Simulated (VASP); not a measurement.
Runs of VASP 6.6.1 on TlCl. All rows change the cell; the cell of one of them follows. The structure is orthorhombic, space group Cmmm (No. 65). The conventional cell has a = 5.253 Å, b = 5.592 Å, c = 3.834 Å, α = 90.00°, β = 90.00°, γ = 90.00°. Tl (site symmetry mmm) is surrounded by 8 Cl at 3.25 to 3.39 Å. Cl (site symmetry mmm) has 8 Tl at 3.25 to 3.39 Å as nearest neighbours. 

```csv
cell,gap on the mesh (eV),pressure (GPa)
"strain +0.0625 x Voigt [0, 0, 0, 0, 1, 0], atoms carried along",1.81,-3.0
"strain +0.0125 x Voigt [0, 0, 0, 0, 1, 0], atoms carried along",1.84,(a)
"strain +0.0875 x Voigt [0, 0, 0, 0, 1, 0], atoms carried along",(c),(b)
"strain -0.1000 x Voigt [0, 0, 0, 0, 1, 0], atoms carried along",1.75,-2.8
```

Alike in all rows: task single point; level LDA; potentials or basis VASP PAW LDA potentials, release 64 (Tl_d, Cl); no spin polarisation; k mesh 8 × 8 × 8; cutoff (eV) 520; smearing gaussian 0.05 eV.

Problem. Estimate the missing entries.

Solution. (a) -3.2; (b) -2.9; (c) 1.77.

Caveats: spin-orbit coupling is left out, which as a rule narrows the gap of such compounds by several tenths of an eV.

A k mesh can miss the band edges, and the runs leave out spin-orbit coupling on Tl.

Run times: 4 timed runs behind this (LDA single point; inputs of 2 atoms) needed 51 to 66 s of wall time each, on one MPI rank of Intel Xeon Platinum 8488C (Sapphire Rapids). Launch command: `mpirun -np 1 vasp_std > vasp.out`. The hosts were shared with other jobs.
